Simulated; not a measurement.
# Two inputs for LiTaO₃

Cell: an entry of the Crystallography Open Database (COD) whose atoms were relaxed with PBE, the cell held.

Space group R3c:H (No. 161); a = 5.1540, c = 13.7830 Å, γ = 120.00°.

| site | Wyckoff | site symmetry | x | y | z |
| --- | --- | --- | --- | --- | --- |
| Li | 6a | 3. | 0.0000 | 0.0000 | 0.7176 |
| Ta | 6a | 3. | 0.0000 | 0.0000 | 0.9996 |
| O | 18b | 1 | 0.6773 | 0.7121 | 0.5972 |

One atom of each set is listed; the run and its k-mesh use a cell of 10 atoms with edges of 5.47, 5.47, 5.47 Å.

Reference run. Method: Kohn–Sham DFT, PBE, plane waves and PAW, scalar-relativistic, 420 eV cutoff, Γ-centred 5×5×5 k-points, Fermi–Dirac smearing 0.02 eV.

Task: The input is changed as follows: `hamiltonian.hubbard`: not typed → {sites: [{species: Ta, l: d, u_eff: 6.0}], double_counting: fll}. What happens to V_zz (10²¹ V/m²) and η?

Result: 

```csv
site,V_zz reference,η reference,V_zz changed,η changed
Li,0.094,0.00,0.10,0.00
Ta,4.75,0.00,4.82,0.00
O,2.05,0.73,3.16,0.37
```

The largest change of V_zz is on O, from 2.05 to 3.16. In per cent, |V_zz| changes by +1 on Ta, +54 on O (all sites that start above 0.5). Where |V_zz| stays above 0.1, η moves most on O, from 0.73 to 0.37. At these positions, which the reference run relaxed to, the changed run has forces up to 0.4 eV/Å, so its atoms aren't at their own equilibrium.

On the reference run: Without spin–orbit coupling the gradients at and beside Ta can be off by some per cent, at some sites by more. With these PAW files V_zz is typically within 2 to 3 % of all-electron values, but misses above 10 % occur on Li, Ta.

Timing: of two timed runs behind this (inputs of 10 atoms), the shorter needed 8.3 s of wall time and the longer 14 s, on one thread of AMD EPYC 9R45 (Zen 5). Launch command: `dft run input.yaml --threads 1 --pin off --max-ram 3072MiB --backend cpu --events-out ev --progress --plain --runs-dir out`. The hosts were shared with other jobs. The program was a development build.
